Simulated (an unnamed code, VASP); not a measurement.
**One calculation of Li, two programs**

```
Li
1.0
     0.00000    2.15229    2.15229
     2.15229    0.00000    2.15229
     2.15229    2.15229    0.00000
Li
1
Direct
  0.00000 0.00000 0.00000
```

Change from the starting cell: volume scaled by 0.98, PAW files.

Alike in both runs: task electric field gradients; functional LDA; k mesh 16 × 16 × 16; occupations fermi-dirac, width 0.08 eV; no spin polarisation.

```csv
,VASP,unnamed code
version,VASP 6.6.1,unnamed code
potentials or method,"VASP PAW LDA potentials, release 64 (Li_sv)","PAW with the unnamed code's default frozen-core files, scalar-relativistic"
plane-wave cutoff (eV),520,420
valence electrons in the cell,3,3
```

```tsv
	VASP	unnamed code	unnamed code less VASP
Vzz of the field gradient on the site that differs most (V/Å²)	0.0	0.0	0.00
```

Cost of the runs:

- unnamed code: 1.4 s of wall time on 1 thread of an Arm Neoverse V1, started by `dft run input.yaml --threads 1 --pin off --max-ram 2048MiB --backend cpu --events-out ev --progress --plain --runs-dir out`.

Each run was timed once on a host shared with other jobs, which can slow it. A run may also have computed things that aren't shown. The unnamed code was a development build.
